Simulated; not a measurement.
## ⁷³Ge NMR of the central transition in Li2GeF6

Cell: a Materials Project structure (computed, not necessarily an observed phase).

Space group P4_2/mnm (No. 136); a = 4.5379, c = 8.7233 Å.

```csv
site,Wyckoff,site symmetry,x,y,z
Li,4e,2.mm,0.0000,0.0000,0.3379
Ge,2a,m.mm,0.0000,0.0000,0.0000
F7,4f,m.2m,0.2176,0.7824,0.5000
F8,8j,..m,0.6917,0.6917,0.6520
```

One atom of each set is listed.

The numbers come from a DFT calculation (PBE, plane waves and PAW, scalar-relativistic, 420 eV cutoff, Γ-centred 5×5×3 k-points, Fermi–Dirac smearing 0.02 eV).

⁷³Ge has I = 9/2 and Q = -196.0 mb (Pyykkö 2018); at 16.4 T its Larmor frequency is ν₀ = 24.4 MHz. Only the quadrupole interaction is simulated: positions count from each site's isotropic chemical shift, and J coupling is left out, as are shift anisotropy and dipolar coupling, which fast spinning averages.

(1) Give C_Q, η, the quadrupolar product P_Q = |C_Q|(1 + η²/3)^½, the second-order isotropic shift and the breadth of the pattern (fast magic-angle spinning) for each Ge site.

Results:

(1) 

```json
{"site": "Ge", "first shell": "6 F at 1.81 Å", "C_Q (MHz)": "6.31", "η": "0.33", "P_Q (MHz)": "6.43", "δ_QIS (ppm)": "-96.1", "breadth (kHz)": "5.40"}
```

δ_QIS = −(ν_Q²/30ν₀²)[I(I+1) − 3/4](1 + η²/3) × 10⁶ ppm with ν_Q = 3|C_Q|/[2I(2I−1)]; it falls as 1/B₀² in ppm, and the breadth as 1/B₀ in kHz.

At this cell the PBE pressure is 6 GPa, so with PBE the cell would grow if it were relaxed. The entry's cell may itself be off. The largest force is 0.3 eV/Å, so the atoms aren't at the calculated equilibrium and relaxing them would move these values.

Time and hardware: the run behind this (18 atoms in its input) took 18 s of wall time on one thread of Intel Xeon Platinum 8259CL (Skylake/Cascade Lake), with a peak memory of 0.58 GiB. Launch command: `dft run input.yaml --threads 1 --pin off --max-ram 2560MiB --backend cpu --events-out ev --progress --plain --runs-dir out`. The host was shared, and the program was a development build.
